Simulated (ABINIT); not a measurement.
The system is MnSe.

```xyz
2
Lattice="0.0000 2.7343 2.7343 2.7343 0.0000 2.7343 2.7343 2.7343 0.0000" Properties=species:S:1:pos:R:3 pbc="T T T"
Se    2.7343    2.7343    2.7343
Mn    0.0000    0.0000    0.0000
```

The cell is a database's computed one.

Base run:

* Program: ABINIT 10.8.3 (patched build)
* Functional: PBEsol
* Potentials or basis: JTH PAW PBE v2.0
* Cutoff: 707 eV
* k mesh: 10 × 10 × 10
* Occupations: fermi-dirac, width 0.05 eV
* Spin: collinear spin, ferromagnetic start
* Starting moments: [0.0, 4.0] μB

Its results: band gap on the k mesh none (metal or under the smearing width); pressure -5.6 GPa; net moment 4.75 μB per cell; site moments Se +0.10; Mn +4.14 μB.

Q: The run is repeated on the same cell with these changes: k mesh from 10 × 10 × 10 to 6 × 6 × 6. What comes out?

A: Band gap on the k mesh none (metal or under the smearing width); pressure -6.6 GPa; net moment 4.64 μB per cell; site moments Se +0.08; Mn +4.08 μB.

Caveats: the PAW data sets were made with another functional, which shifts forces and pressure a little; a cell with one magnetic atom can't hold antiferromagnetic order, which such compounds often take; semilocal functionals often make such compounds metallic where correlation or magnetic order opens a gap, which also shifts bond lengths.

Of two timed runs behind this (PBEsol single point; inputs of 2 atoms), the shorter took 73 s of wall time and the longer 2.8 min, on one thread of Arm Neoverse V1. Launch command: `abinit run.abi > log 2>&1`. The hosts were shared, so the times are rough.
